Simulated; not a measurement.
## BaPbO3, one structure, two calculations

Cell: an entry of the Crystallography Open Database (COD), ions relaxed with PBE at fixed cell.

Space group Imma (No. 74); a = 6.0070, b = 8.4760, c = 6.0630 Å.

| site | Wyckoff | site symmetry | x | y | z |
| --- | --- | --- | --- | --- | --- |
| Ba | 4e | mm2 | 0.5000 | 0.7500 | 0.4938 |
| Pb | 4b | 2/m.. | 0.0000 | 0.0000 | 0.5000 |
| O5 | 8g | .2. | 0.2500 | 0.9574 | 0.2500 |
| O9 | 4e | mm2 | 0.0000 | 0.2500 | 0.4253 |

One atom of each set is listed; the run and its k-mesh use a cell of 10 atoms with edges of 6.01, 6.01, 6.01 Å.

First run. Method: Kohn–Sham DFT, PBE, plane waves and PAW, scalar-relativistic, 420 eV cutoff, Γ-centred 7×7×7 k-points, Fermi–Dirac smearing 0.02 eV.

```
site  V_zz (10²¹ V/m²)     η
  Ba             -6.86  0.65
  Pb             -2.43  0.31
  O5             12.27  0.11
  O9             12.04  0.10
```

Second run. The same atoms and settings, except that spin–orbit coupling is included (fully relativistic PAW files).

Q: Given the first result, estimate the second.

A: 

| site | V_zz | η | change of V_zz |
| --- | --- | --- | --- |
| Ba | -6.86 | 0.64 | 0.00 |
| Pb | -2.34 | 0.29 | +0.09 |
| O5 | 12.54 | 0.11 | +0.27 |
| O9 | 12.30 | 0.11 | +0.26 |

The largest change of V_zz is on O5, from 12.27 to 12.54. In per cent, |V_zz| changes by 0 on Ba, -4 on Pb, +2 on O (all sites that start above 0.5).

At this cell the PBE pressure is 7 GPa, so with PBE the cell would grow if it were relaxed. With a gap of 0.3 eV on this mesh, the gradients can still move by some per cent as the k-mesh gets denser.

Of two timed runs behind this (inputs of 10 atoms), the shorter took 29 s of wall time and the longer 79 s, on 4 threads of Intel Xeon 6975P-C (Granite Rapids). Launch command: `dft run input.yaml --threads 4 --pin off --max-ram 8192MiB --backend cpu --events-out ev --progress --plain --runs-dir out`. The hosts were shared with other jobs. The program was a development build.
